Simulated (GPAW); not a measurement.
Runs of GPAW 26.7.0 on CuI (Marshite). It takes space group F-43m (No. 216, cubic). The conventional cell has a = 6.063 Å, b = 6.063 Å, c = 6.063 Å, α = 90.00°, β = 90.00°, γ = 90.00°. I (site symmetry -43m) has 4 Cu at 2.63 Å as nearest neighbours. Cu (site symmetry -43m) is surrounded by 4 I at 2.63 Å. 

```tsv
level	gap on the mesh (eV)	pressure (GPa)	relaxed volume (Å³/atom)
PBEsol	1.15	0.0	(c)
PBEsol+D3(BJ)+ATM	1.24	-0.1	25.75
PBEsol+D3	1.24	-0.1	25.78
PBEsol+D3(BJ)	(b)	-0.1	(a)
PBEsol+D4	1.21	0.0	26.01
```

Alike in all rows: task relaxation of cell and atoms; potentials or basis PAW data sets generated in the run's folder for this functional, pw; no spin polarisation; cell relaxed; k mesh 8 × 8 × 8; cutoff (eV) 600; smearing fermi-dirac 0.05 eV.

Estimate the missing entries.

(a) 25.64; (b) 1.25; (c) 26.65.

Caveats: with this Cu data set, volumes or pressures lay over 1.5 % or 2 GPa off other programs in two to four cells of ten; the real-space grid changes only in steps as the cell moves; spin-orbit coupling is left out, which moves the levels of the heavy elements.

A k mesh can miss the band edges, and the runs leave out spin-orbit coupling on I.

Timing: 5 timed runs behind this (inputs of 2 atoms) took 73 s to 2 min of wall time each (median 83 s), on one thread of AMD EPYC 7R43 (Zen 3). Of these: PBEsol+D3(BJ) cell relaxation, 73 s; PBEsol+D3 cell relaxation, 83 s; PBEsol cell relaxation, 89 s; PBEsol+D4 cell relaxation, 2 min. This isn't a like-for-like benchmark. The hosts were shared, so the times are rough.
